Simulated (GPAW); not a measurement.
## ZnSnO3: band structure with LDA

ZnSnO3:

```
Sn Zn O
1.0
     2.67545    1.54467    4.74148
    -2.67545    1.54467    4.74148
     0.00000   -3.08934    4.74148
Sn Zn O
2 2 6
Direct
  0.50184 0.50184 0.50184
  0.00184 0.00184 0.00184
  0.78407 0.78407 0.78407
  0.28407 0.28407 0.28407
  0.39277 0.10711 0.71281
  0.71281 0.39277 0.10711
  0.10711 0.71281 0.39277
  0.21281 0.60711 0.89277
  0.60711 0.89277 0.21281
  0.89277 0.21281 0.60711
```

The cell comes from a database or a generator and needn't be the stable form of this composition.

```yaml
Program: GPAW 26.7.0
Task: band structure
Functional: LDA
Potentials_or_basis: the program's PAW data sets (release 1.2.1) made for this functional
Cutoff: 800 eV
Basis: pw
k_mesh: 4 × 4 × 4
Occupations: fermi-dirac, width 0.05 eV
Spin: no spin polarisation
Maxiter: 150
Band_path: GLB1,BZGX,QFP1Z,LP
Band_points: 100
```

| Property | Result |
| --- | --- |
| Pressure | -13.9 GPa |
| Largest force | 0.107 eV/Å |
| Band gap on the k mesh | 0.99 eV, direct |
| Band gap along the path | 0.99 eV, direct |

Forces in eV/Å, atoms in the order of the input:
```
Sn   0.000  0.000 -0.107
Sn   0.000  0.000 -0.107
Zn   0.000  0.000 -0.059
Zn   0.000  0.000 -0.059
O    0.056  0.011  0.055
O   -0.038  0.043  0.055
O   -0.018 -0.054  0.055
O    0.018 -0.054  0.055
O   -0.056  0.011  0.055
O    0.038  0.043  0.055
```

Stress tensor (GPa, compression positive):
```
-14.63   0.00   0.00
  0.00 -14.63   0.00
  0.00   0.00 -12.57
```

Levels at the corners of the path, in eV from the valence-band top:
```tsv
point	band 42	band 43	band 44	band 45	band 46	band 47
Γ	-0.49	0.00	0.00	0.99	5.37	5.76
L	-0.72	-0.22	-0.22	4.15	4.15	6.00
B1	-0.62	-0.23	-0.23	4.60	4.60	6.25
B	-0.62	-0.23	-0.23	4.60	4.60	6.25
Z	-0.26	-0.26	-0.26	3.99	3.99	6.71
Γ	-0.49	0.00	0.00	0.99	5.37	5.76
X	-0.60	-0.20	-0.18	4.37	4.62	6.10
Q	-0.60	-0.20	-0.18	4.37	4.62	6.10
F	-0.65	-0.21	-0.15	4.25	5.45	5.84
P1	-0.52	-0.30	-0.26	4.45	4.92	6.13
Z	-0.26	-0.26	-0.26	3.99	3.99	6.71
L	-0.72	-0.22	-0.22	4.15	4.15	6.00
P	-0.52	-0.30	-0.26	4.45	4.92	6.13
```

Wall time 18 min on 1 thread of Arm Neoverse V2, with other jobs on the host, peak memory 1.6 GiB.

Caveat: spin-orbit coupling is left out, which moves the levels of the heavy elements. LDA gaps usually lie below the measured ones, often by a third to a half.
